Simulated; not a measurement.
TlF (started from an entry of an open crystallographic database), relaxed with r2SCAN+rVV10, was run in a plane-wave code under altered settings. All numbers are computed, without spin polarisation but where a row says otherwise.

```
CELL_PARAMETERS angstrom
0.00000 2.75637 2.75655
2.75607 0.00000 2.75655
2.75607 2.75637 0.00000
ATOMIC_POSITIONS crystal
Tl 0.00000 0.00000 0.00000
F 0.50000 0.50000 0.50000
```

The base run's other keys:
```yaml
kpoints:
  mp_grid: { grid: [6, 6, 6] }
hamiltonian:
  xc: pbe
scf:
  occupations: { method: fixed }
  n_extra_bands: 4
```

It takes 6 iterations with 869 plane waves at 420 eV and 46 k points, and leaves a mean stress of +3.60 GPa. The gap over this mesh is 1.935 eV. It ran on 4 threads of Arm Neoverse V1, with other jobs on the host.

Outcomes, with energy and stress as changes against the base:
```tsv
setting	outcome	ΔF (meV/atom)	Δ mean stress (GPa)	gap on the mesh (eV)	iterations	wall time
basis.ecutwfc: 250	converged, warned	+1741	+0.73	2.051	7	0.4 s
scf.mixing.ndim: 1	converged	0.0	0.00	1.935	13	0.69 s
scf.occupations: cold 0.5	converged	0.0	0.00	1.935	8	0.66 s
scf.mixing.preconditioner: resta	converged	0.0	0.00	1.935	6	0.53 s
scf.occupations: gaussian 0.5	converged	0.0	0.00	1.935	6	0.54 s
kpoints.mp_grid.shift: [0.5, 0.5, 0.5]	converged, warned	-0.1	0.00	2.314	6	0.97 s
hamiltonian.xc: r2scan (cutoff then 500 eV)	converged	–	-2.38	2.274	7	1.4 s
kpoints.mp_grid.shift: [0, 0, 0.5]	converged, warned	-0.1	0.00	2.314	6	0.97 s
scf.occupations: fermi_dirac 0.5	converged	-15.0	-0.14	1.958	6	0.55 s
basis.ecutrho_ratio: 12	converged	0.0	0.00	1.935	6	0.68 s
hamiltonian.dispersion: d3bj	converged	-174	-1.28	1.935	6	0.54 s
scf.mixing.beta: 0.05	converged	0.0	0.00	1.935	10	0.63 s
scf.convergence.dr2_threshold: 1.0	converged, warned	0.0	0.0	1.935	6	0.58 s
```
A dash marks a value that wasn't obtained or can't be compared. Stress is positive in compression. Its mean hides that meshes of lower symmetry stress the axes unequally. The base took 0.53 s.

- basis.ecutwfc: 250. 339 plane waves in place of 869. The free energy moves by +1741 meV an atom, the mean stress by +0.73 GPa and the gap on the mesh by +0.116 eV (to 2.051). The basis is too small: these are errors of the cutoff. Warned: cutoff below recommended.
- kpoints.mp_grid.shift: [0.5, 0.5, 0.5]. The free energy moves by -0.1 meV an atom, the mean stress by 0.00 GPa and the gap on the mesh by +0.379 eV (to 2.314). The mesh breaks the crystal's symmetry, so the stress, and any force that symmetry no longer fixes, lose it too. The gap changes mostly because other points are sampled; a mesh that misses a band edge overestimates it. Warned: symmetry narrowed by mesh.
- hamiltonian.xc: r2scan. The cutoff follows the functional, from 420 to 500 eV. The mean stress moves by -2.38 GPa and the gap on the mesh by +0.339 eV (to 2.274). It's another functional on the same cell, so totals aren't comparable.
- kpoints.mp_grid.shift: [0, 0, 0.5]. The free energy moves by -0.1 meV an atom, the mean stress by 0.00 GPa and the gap on the mesh by +0.379 eV (to 2.314). The mesh breaks the crystal's symmetry, so the stress, and any force that symmetry no longer fixes, lose it too. The gap changes mostly because other points are sampled; a mesh that misses a band edge overestimates it. Warned: symmetry narrowed by mesh.
- hamiltonian.dispersion: d3bj. The free energy moves by -174 meV an atom, the mean stress by -1.28 GPa and the gap on the mesh by 0.000 eV (to 1.935). A pairwise correction adds to energy, forces and stress and leaves the bands alone.
- scf.convergence.dr2_threshold: 1.0. It converges in 6 iterations, as the base does. Even so loose a threshold leaves the results unchanged here, which can't be counted on. Warned: force scf threshold loose, stress scf threshold loose.

Within 1 meV an atom, 0.1 GPa and 0.005 eV of the base stay: scf.mixing.ndim: 1; scf.occupations: cold 0.5; scf.mixing.preconditioner: resta; scf.occupations: gaussian 0.5; basis.ecutrho_ratio: 12; scf.mixing.beta: 0.05; scf.convergence.dr2_threshold: 1.0.

Spin-orbit coupling is left out; in compounds of Pb, Bi, Tl or Hg it can lower a gap by up to about 1 eV, split its edges or invert the bands.
